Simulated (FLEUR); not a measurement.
# BiBrO (P4/nmm) in FLEUR: band structure with PBEsol

Aim: the band structure of BiBrO with PBEsol.

Everything below comes from runs of FLEUR MaX-R8.1 (later development tree). Logs are shortened: lines on timing, memory, paths and dates and some standing lists are left out, and cuts for length are marked.

## 1. Starting point

Symmetry: P4/nmm, No. 129, tetragonal system. The conventional cell has a = 3.916 Å, b = 3.916 Å, c = 8.077 Å, α = 90.00°, β = 90.00°, γ = 90.00°. Bi (site symmetry 4mm) has 4 O at 2.32 Å as nearest neighbours. Br (site symmetry 4mm) is surrounded by 4 Bi at 3.18 Å and 4 O at 3.42 Å. O (site symmetry -4m2) is surrounded by 4 Bi at 2.32 Å.

## 2. Band structure, PBEsol

Input file inp.xml:

```xml
<?xml version="1.0" encoding="UTF-8" standalone="no"?>
<fleurInput fleurInputVersion="0.39">
   <comment>
      BiBrO                                                                                               
   </comment>
   <calculationSetup>
      <cutoffs Kmax="4.5" Gmax="14.0" GmaxXC="14.0" numbands="0"/>
      <scfLoop itmax="60" minDistance="0.00001" maxIterBroyd="15" imix="Anderson" alpha="0.05" precondParam="0.0" spinf="2.0" sdNocoIR="T"/>
      <coreElectrons ctail="T" frcor="F" kcrel="0" coretail_lmax="0"/>
      <xcFunctional name="PBEs" relativisticCorrections="F"/>
      <magnetism jspins="1"/>
      <soc l_soc="F" theta="0.0" phi="0.0" spav="F"/>
      <expertModes spex="0" secvar="F"/>
      <geometryOptimization l_f="F" forcealpha="1.0" forcemix="BFGS" epsdisp="0.00001" epsforce="0.00001"/>
      <ldaU l_linMix="F" mixParam="0.05" spinf="1.0"/>
   </calculationSetup>
   <cell>
      <bzIntegration valenceElectrons="88.0" mode="hist" fermiSmearingEnergy="0.00183747">
         <kPointListSelection listName="default-1"/>
         <!-- k-points included here -->
         <xi:include xmlns:xi="http://www.w3.org/2001/XInclude" href="kpts.xml"> </xi:include>
      </bzIntegration>
      <!-- symmetry operations included here -->
      <xi:include xmlns:xi="http://www.w3.org/2001/XInclude" href="sym.xml"> </xi:include>
      <bulkLattice scale="1.0">
[... 57 lines left out ...]
         <relPos label="                   1">1.000/4.000 -1.000/4.000 -.1540000000</relPos>
         <relPos label="                   2">-1.000/4.000 1.000/4.000 .1540000000</relPos>
         <force calculate="T" relaxXYZ="TTT"/>
      </atomGroup>
      <atomGroup species="Bromine (Br)">
         <relPos label="                   3">1.000/4.000 -1.000/4.000 .3470000000</relPos>
         <relPos label="                   4">-1.000/4.000 1.000/4.000 -.3470000000</relPos>
         <force calculate="T" relaxXYZ="TTT"/>
      </atomGroup>
      <atomGroup species="Oxygen (O)">
         <relPos label="                   5">1.000/4.000 1.000/4.000 .0000000000</relPos>
         <relPos label="                   6">-1.000/4.000 -1.000/4.000 .0000000000</relPos>
         <force calculate="T" relaxXYZ="TTT"/>
      </atomGroup>
   </atomGroups>
   <output dos="F" band="F" slice="F">
      <checks vchk="F" cdinf="F"/>
      <bandDOS minEnergy="-.5*Htr" maxEnergy="0.5*Htr" sigma="0.015" storeEVData="T"/>
      <vacuumDOS vacdos="F" integ="F" star="F" nstars="0" locx1="0.0" locy1="0.0" locx2="0.0" locy2="0.0" nstm="0" tworkf="0.0"/>
      <unfoldingBand unfoldBand="F" supercellX="1" supercellY="1" supercellZ="1"/>
      <plotting iplot="0" polar="F">
         <plot TwoD="T" vec1="  1.0  0.0  0.0" vec2="  0.0  1.0  0.0" vec3="  0.0  0.0  1.0" zero="  0.0  0.0  0.0" file="plot"/>
      </plotting>
      <chargeDensitySlicing numkpt="0" minEigenval="0.0" maxEigenval="0.0" nnne="0" pallst="F"/>
      <specialOutput eonly="F"/>
      <moessbauerParams electricFieldGradient="T" isomerShift="T" coreHyperfine="T" valenceHyperfine="T"/>
      <magneticCircularDichroism mcd="F" energyLo="-10.0" energyUp="0.0"/>
   </output>
  <!-- We include the file relax.xml here to enable relaxations (see documentation) -->
  <xi:include xmlns:xi="http://www.w3.org/2001/XInclude" href="relax.xml"> <xi:fallback/> </xi:include>
</fleurInput>
```

Input file crystal.txt:

```
BiBrO
&input cartesian=F /
3.9160000000  0.0000000000  0.0000000000
0.0000000000  3.9160000000  0.0000000000
0.0000000000  0.0000000000  8.0770000000
1.8897261246
1.0 1.0 1.0

6
83 0.5000000000  0.0000000000  0.8460000000
83 0.0000000000  0.5000000000  0.1540000000
35 0.5000000000  0.0000000000  0.3470000000
35 0.0000000000  0.5000000000  0.6530000000
8 0.5000000000  0.5000000000  0.0000000000
8 0.0000000000  0.0000000000  0.0000000000

&kpt div1=7 div2=7 div3=4 gamma=T /
```

Input file inp.xml (bands):

```
<?xml version="1.0" encoding="UTF-8" standalone="no"?>
<fleurInput fleurInputVersion="0.39">
   <comment>
      BiBrO                                                                                               
   </comment>
   <calculationSetup>
      <cutoffs Kmax="4.5" Gmax="14.0" GmaxXC="14.0" numbands="0"/>
      <scfLoop itmax="60" minDistance="0.00001" maxIterBroyd="15" imix="Anderson" alpha="0.05" precondParam="0.0" spinf="2.0" sdNocoIR="T"/>
      <coreElectrons ctail="T" frcor="F" kcrel="0" coretail_lmax="0"/>
      <xcFunctional name="PBEs" relativisticCorrections="F"/>
      <magnetism jspins="1"/>
      <soc l_soc="F" theta="0.0" phi="0.0" spav="F"/>
      <expertModes spex="0" secvar="F"/>
      <geometryOptimization l_f="F" forcealpha="1.0" forcemix="BFGS" epsdisp="0.00001" epsforce="0.00001"/>
      <ldaU l_linMix="F" mixParam="0.05" spinf="1.0"/>
   </calculationSetup>
   <cell>
      <bzIntegration valenceElectrons="88.0" mode="hist" fermiSmearingEnergy="0.00183747">
         <kPointListSelection listName="path-1"/>
         <!-- k-points included here -->
         <xi:include xmlns:xi="http://www.w3.org/2001/XInclude" href="kpts.xml"> </xi:include>
      </bzIntegration>
      <!-- symmetry operations included here -->
      <xi:include xmlns:xi="http://www.w3.org/2001/XInclude" href="sym.xml"> </xi:include>
[... 57 lines left out ...]
      <atomGroup species="Bismuth (Bi)">
         <relPos label="                   1">1.000/4.000 -1.000/4.000 -.1540000000</relPos>
         <relPos label="                   2">-1.000/4.000 1.000/4.000 .1540000000</relPos>
         <force calculate="T" relaxXYZ="TTT"/>
      </atomGroup>
      <atomGroup species="Bromine (Br)">
         <relPos label="                   3">1.000/4.000 -1.000/4.000 .3470000000</relPos>
         <relPos label="                   4">-1.000/4.000 1.000/4.000 -.3470000000</relPos>
         <force calculate="T" relaxXYZ="TTT"/>
      </atomGroup>
      <atomGroup species="Oxygen (O)">
         <relPos label="                   5">1.000/4.000 1.000/4.000 .0000000000</relPos>
         <relPos label="                   6">-1.000/4.000 -1.000/4.000 .0000000000</relPos>
         <force calculate="T" relaxXYZ="TTT"/>
      </atomGroup>
   </atomGroups>
   <output dos="F" band="T" slice="F">
      <checks vchk="F" cdinf="F"/>
      <bandDOS minEnergy="-.5*Htr" maxEnergy="0.5*Htr" sigma="0.015" storeEVData="T"/>
      <vacuumDOS vacdos="F" integ="F" star="F" nstars="0" locx1="0.0" locy1="0.0" locx2="0.0" locy2="0.0" nstm="0" tworkf="0.0"/>
      <unfoldingBand unfoldBand="F" supercellX="1" supercellY="1" supercellZ="1"/>
      <plotting iplot="0" polar="F">
         <plot TwoD="T" vec1="  1.0  0.0  0.0" vec2="  0.0  1.0  0.0" vec3="  0.0  0.0  1.0" zero="  0.0  0.0  0.0" file="plot"/>
      </plotting>
      <chargeDensitySlicing numkpt="0" minEigenval="0.0" maxEigenval="0.0" nnne="0" pallst="F"/>
      <specialOutput eonly="F"/>
      <moessbauerParams electricFieldGradient="T" isomerShift="T" coreHyperfine="T" valenceHyperfine="T"/>
      <magneticCircularDichroism mcd="F" energyLo="-10.0" energyUp="0.0"/>
   </output>
  <!-- We include the file relax.xml here to enable relaxations (see documentation) -->
  <xi:include xmlns:xi="http://www.w3.org/2001/XInclude" href="relax.xml"> <xi:fallback/> </xi:include>
</fleurInput>
```

Potentials or basis: all-electron, FLAPW.

On the command line:

```bash
$ inpgen -f crystal.txt -profile fastHighL
$ # inp.xml edited to the form shown
$ mpirun -n 4 fleur_MPI -pe_per_kpt 1
$ mpirun -n 4 fleur_MPI -pe_per_kpt 1   # second run, on inp.xml (bands)
```

Output:

```text
Welcome to FLEUR        (www.flapw.de)
      MaX-Release 8.1          (www.max-centre.eu)

 ========== k-point set info ==========
 Selected k-point list: default-1
 k-point list type: mesh
 7 x 7 x 4
 Number of k points: 30

 ------------Calculation Setup---------------------------
 Number of MPI-tasks      :            4
 Number of PE/node        :            4
 Number of OMP-threads    :            1
 Using exactly            1  PE per kpt
 Using exactly            1  PE per kpt
 k-points in parallel     :            4
 pe's per k-point         :            1
 No of k-point loops      :            7
 Info/Warning             : your k-point parallelism is not fully load-balanced
 Using exactly            1  PE per kpt
 Using exactly            1  PE per kpt
 Eigenvalue solver        :       lapack
 Number of basis functions:         1528
 Approximate size of matrices (H+S) per k-point:         0.035 GB
 --------------------------------------------------------
 Iteration:     1   Distance:      19.12513506 me/bohr^3
 Iteration:     2   Distance:      16.10417546 me/bohr^3
 Iteration:     3   Distance:       7.60974647 me/bohr^3
 Iteration:     4   Distance:       8.66577827 me/bohr^3
 Iteration:     5   Distance:       3.31569127 me/bohr^3
 Iteration:     6   Distance:       0.88504049 me/bohr^3
 Iteration:     7   Distance:       0.76178482 me/bohr^3
 Iteration:     8   Distance:       0.20130700 me/bohr^3
 Iteration:     9   Distance:       0.12399594 me/bohr^3
 Iteration:    10   Distance:       0.05642041 me/bohr^3
 Iteration:    11   Distance:       0.05465535 me/bohr^3
 Iteration:    12   Distance:       0.00858559 me/bohr^3
 Iteration:    13   Distance:       0.00432435 me/bohr^3
 Iteration:    14   Distance:       0.00238690 me/bohr^3
 Iteration:    15   Distance:       0.00039032 me/bohr^3
 Iteration:    16   Distance:       0.00035747 me/bohr^3
 Iteration:    17   Distance:       0.00031116 me/bohr^3
 Iteration:    18   Distance:       0.00014252 me/bohr^3
 Iteration:    19   Distance:       0.00004155 me/bohr^3
 Iteration:    20   Distance:       0.00001322 me/bohr^3
 Iteration:    21   Distance:       0.00000950 me/bohr^3

 ********************************************************************
 Run finished successfully
 Stop message:
   all done
 ********************************************************************
```

Run time: 4.3 min. Hardware: 4 MPI ranks of Arm Neoverse V1, shared host.

What came out:

```
Free energy                                           : -1320046.2071 eV
Band gap on the k mesh                                : 2.09 eV, indirect (least direct gap 2.28 eV)
Band gap along the path                               : 2.09 eV, indirect (least direct gap 2.28 eV)
Valence electrons inside the program's atomic spheres : Bi 18.14; Br 16.10; O 5.11 (radii Bi 2.46, Br 2.66, O 1.6 bohr)
```

Levels at the corners of the path, in eV from the valence-band top:
```
point  band 42  band 43  band 44  band 45  band 46  band 47
    Γ    -0.81    -0.81    -0.73     2.28     3.22     4.90
    X    -0.58    -0.15    -0.15     4.28     4.28     4.84
    M    -1.04    -0.81    -0.81     3.27     3.27     5.06
    Γ    -0.81    -0.81    -0.73     2.28     3.22     4.90
    Z    -0.50    -0.50    -0.19     2.09     2.42     4.72
    R    -0.59    -0.12    -0.12     4.10     4.10     4.89
    A    -1.17    -1.04    -1.04     3.96     3.96     5.29
    Z    -0.50    -0.50    -0.19     2.09     2.42     4.72
    X    -0.58    -0.15    -0.15     4.28     4.28     4.84
    R    -0.59    -0.12    -0.12     4.10     4.10     4.89
    M    -1.04    -0.81    -0.81     3.27     3.27     5.06
    A    -1.17    -1.04    -1.04     3.96     3.96     5.29
```

Core levels (eV from the Fermi level):
```tsv
atom	levels
1 Bi	1s1/2 -90488.5, 2s1/2 -16240.2, 2p1/2 -15602.3, 2p3/2 -13283.2, 3s1/2 -3915.9, 3p1/2 -3628.0, 3p3/2 -3108.8, 4s1/2 -894.8, 3d3/2 -2637.6, 3d5/2 -2527.5, 4p1/2 -769.7, 4p3/2 -641.6, 5s1/2 -152.4, 4d3/2 -438.3, 4d5/2 -414.4, 4f5/2 -150.5, 4f7/2 -145.0
2 Bi	1s1/2 -90488.5, 2s1/2 -16240.2, 2p1/2 -15602.3, 2p3/2 -13283.2, 3s1/2 -3915.9, 3p1/2 -3628.0, 3p3/2 -3108.8, 4s1/2 -894.8, 3d3/2 -2637.6, 3d5/2 -2527.5, 4p1/2 -769.7, 4p3/2 -641.6, 5s1/2 -152.4, 4d3/2 -438.3, 4d5/2 -414.4, 4f5/2 -150.5, 4f7/2 -145.0
3 Br	1s1/2 -13295.9, 2s1/2 -1723.5, 2p1/2 -1551.7, 2p3/2 -1504.3, 3s1/2 -230.0, 3p1/2 -170.3, 3p3/2 -163.5
4 Br	1s1/2 -13295.9, 2s1/2 -1723.5, 2p1/2 -1551.7, 2p3/2 -1504.3, 3s1/2 -230.0, 3p1/2 -170.3, 3p3/2 -163.5
5 O	1s1/2 -503.1
6 O	1s1/2 -503.1
```

Caveat: spin-orbit coupling is left out, which as a rule narrows the gap of such compounds by several tenths of an eV.
